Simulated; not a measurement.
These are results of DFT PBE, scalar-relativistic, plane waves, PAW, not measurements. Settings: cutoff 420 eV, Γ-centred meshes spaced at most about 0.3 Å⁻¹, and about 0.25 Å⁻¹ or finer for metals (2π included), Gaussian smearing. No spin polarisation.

Temperature and zero-point effects are left out.

Two forms of Ga3Pt2 were relaxed alike.

A.

```
CELL_PARAMETERS angstrom
3.93347 0.00000 0.00000
0.00000 3.93347 0.00000
0.00000 0.00000 6.47104
ATOMIC_POSITIONS crystal
Ga 0.00000 0.50000 0.94227
Ga 0.50000 0.00000 0.94227
Ga 0.50000 0.50000 0.56025
Pt 0.00000 0.00000 0.68588
Pt 0.50000 0.50000 0.17790
```

B.

```
CELL_PARAMETERS angstrom
4.29962 0.00000 0.00000
-2.14981 3.72358 0.00000
0.00000 0.00000 5.30857
ATOMIC_POSITIONS crystal
Ga 0.00000 0.00000 0.00000
Ga 0.33333 0.66667 0.64365
Ga 0.66667 0.33333 0.35635
Pt 0.33333 0.66667 0.16509
Pt 0.66667 0.33333 0.83491
```

**Question.** Which is lower in energy, and by how much?

**Answer.** B is lower, by 0.34 eV/atom. A has space group P4mm (No. 99), 20.0 Å³/atom and no gap on its mesh; B has space group P-3m1 (No. 164), 17.0 Å³/atom and no gap. Counting all near atoms (those within 1.25 times the shortest distance at each site; a plus sign parts nearer from farther groups; a slash parts the counts of unlike sites), A has Ga 1+4/8, Pt 5/4+4 and B has Ga 11/6+6, Pt 11. The denser one is the lower, and pressure would at first widen the difference. Origin: A, invented; B, reached from a cell as deposited in COD.

These runs have no spin–orbit coupling, which can matter for Pt. Cells relaxed within their symmetry can be saddle points.
